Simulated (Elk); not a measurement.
# Run record: band masses on short lines of Te2Mo (P6_3/mmc)

Method: LDA, all-electron APW+lo in Elk 11.2.3 with local patches, scalar-relativistic.

The folder already holds the converged ground state and the states on this k mesh.

The species files are Elk's own with the sphere radii set to Mo 2.36, Te 2.36 bohr. The input shows the first of 8 lines; each takes a call.

Launched as:

```sh
OMP_NUM_THREADS=2 elk
```

Input:

```
tasks
  20

xctype
  3

rgkmax
  7.5

gmaxvr
  14.0

lmaxapw
  9

lmaxo
  7

lmaxi
  2

nrmtscf
  1.5

lradstp
  4

nempty
  15

epspot
  1e-06

epsengy
  0.0001

maxscl
  150

swidth
  0.001

lorbcnd
  .true.

nxlo
  3

sppath
  './'

avec
  6.64843445166 0.00000000000 0.00000000000
  -3.32421722583 5.75771313054 0.00000000000
  0.00000000000 0.00000000000 26.40627697507

atoms
  2
  'Te.in'
  4
  0.333333333333 0.666666666667 0.621000000000   0.000 0.000 0.000
  0.666666666667 0.333333333333 0.121000000000   0.000 0.000 0.000
  0.333333333333 0.666666666667 0.879000000000   0.000 0.000 0.000
  0.666666666667 0.333333333333 0.379000000000   0.000 0.000 0.000
  'Mo.in'
  2
  0.333333333333 0.666666666667 0.250000000000   0.000 0.000 0.000
  0.666666666667 0.333333333333 0.750000000000   0.000 0.000 0.000

ngridk
  8 8 2

plot1d
  2 9
  0.2276024432 0.1361987784 0.0000000000
  0.2723975568 0.1138012216 0.0000000000
```

Output:

```
| Elk code version 11.2.3 started |

| Current task : 20 |

Info(findsymcrys): atomic basis shift (lattice) :
   0.000000000      0.5000000000       0.000000000
See GEOMETRY.OUT for new atomic positions

Info(bandstr):
 Band structure plot written to BAND.OUT

 Fermi energy is at zero in plot

 Vertex location lines written to BANDLINES.OUT

| Elk code stopped |
```

The tasks finished; they iterate nothing.

### Masses along directions

Band masses of an insulating crystal from even polynomial fits to Kohn-Sham levels on short lines through the extrema on the k mesh (which needn't be the exact edges), negative for holes, branches counted from there; Cartesian axes as in the input.

```
Band gap : 0.7767 eV
```

```tsv
side	k a (r.l.u.)	k b (r.l.u.)	k c (r.l.u.)	direction	number	level from edge (eV)	band mass (mₑ)
valence	0	0	0	x	3	-1.023	-12.9
valence	0	0	0	x	2	-0.318	0.304
valence	0	0	0	x	1	0	-1.2
valence	0	0	0	z	3	-1.023	-9.33
valence	0	0	0	z	2	-0.318	0.278
valence	0	0	0	z	1	0	-2.88
valence	0	0	0	x+y	3	-1.023	-12.9
valence	0	0	0	x+y	2	-0.318	0.304
valence	0	0	0	x+y	1	0	-1.2
valence	0	0	0	x+y+z	3	-1.023	-11.4
valence	0	0	0	x+y+z	2	-0.318	0.295
valence	0	0	0	x+y+z	1	0	-1.49
```

Limits of these numbers: no spin-orbit coupling on heavy atoms; semilocal gaps are low, and what follows the gap (onsets, screening, light masses) shifts with it; the k mesh misses the point K, so gaps read on it can be too wide; this read-out of Elk was held against a second program or published values on a few crystals only.

Cost: 29 s on 2 threads of Arm Neoverse V2 (shared host), peak memory 0.21 GiB.
